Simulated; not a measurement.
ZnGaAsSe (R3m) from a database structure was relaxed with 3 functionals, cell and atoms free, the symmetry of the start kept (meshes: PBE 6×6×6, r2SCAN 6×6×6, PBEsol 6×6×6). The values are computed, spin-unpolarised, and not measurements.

The r2SCAN result:
Space group R3m:H (No. 160). a = 4.003 Å, b = 4.003 Å, c = 19.700 Å, α = 90.00°, β = 90.00°, γ = 120.00°
```json
{"atom": "Zn", "site": "3a", "symmetry": "3m", "x": "0.0000", "y": "0.0000", "z": "0.0022"}
{"atom": "Ga", "site": "3a", "symmetry": "3m", "x": "0.3333", "y": "0.6667", "z": "0.1650"}
{"atom": "As", "site": "3a", "symmetry": "3m", "x": "0.0000", "y": "0.0000", "z": "0.1256"}
{"atom": "Se", "site": "3a", "symmetry": "3m", "x": "0.3333", "y": "0.6667", "z": "0.2906"}
```

The symmetry is R3m (No. 160, trigonal); conventional cell a = 4.003 Å, c = 19.700 Å, 22.78 Å³ an atom. Zn has 1 As at 2.43 Å and 3 Se at 2.48 Å; Ga has 3 As at 2.44 Å and 1 Se at 2.47 Å; As has 1 Zn at 2.43 Å and 3 Ga at 2.44 Å; Se has 1 Ga at 2.47 Å and 3 Zn at 2.48 Å.

Task: Order the functionals by the relaxed volume, smallest first.
A. PBE
B. PBEsol
C. r2SCAN

Result: B (22.55 Å³/atom), C (22.78 Å³/atom), A (23.68 Å³/atom).

Task: How does the cell change with PBE?

Result: a = 4.056 Å, c = 19.945 Å; the volume differs by +3.9 % from r2SCAN's. Zn has 1 As at 2.46 Å and 3 Se at 2.51 Å; Ga has 3 As at 2.47 Å and 1 Se at 2.51 Å; As has 1 Zn at 2.46 Å and 3 Ga at 2.47 Å (further sites aren't listed).

Task: What lattice does PBEsol give?

Result: a = 3.991 Å, c = 19.615 Å; the volume differs by -1.0 % from r2SCAN's. Zn has 1 As at 2.42 Å and 3 Se at 2.46 Å; Ga has 3 As at 2.43 Å and 1 Se at 2.47 Å; As has 1 Zn at 2.42 Å and 3 Ga at 2.43 Å (further sites aren't listed).

Task: Held at the r2SCAN cell, what mean stress does PBE find, and does its sign point to its own minimum?

Result: Yes. PBE +2.47 GPa, and its relaxed volume is +3.9 % from r2SCAN's. Compression counts positive, so a positive stress asks for a larger cell.

Wall times with 4 atoms in the input: PBE band structure, 15 s; PBE relaxation, 18 s; PBEsol relaxation, 21 s; r2SCAN relaxation, 41 s. They ran on 2 threads of Intel Xeon Platinum 8488C (Sapphire Rapids). Launch command: `dft run input.yaml --threads 2 --pin off --max-ram 2211MiB --backend cpu --events-out ev --progress --plain --runs-dir out`. The times give a sense of scale, and aren't a controlled comparison. The hosts were shared with other jobs. The program was a development build.
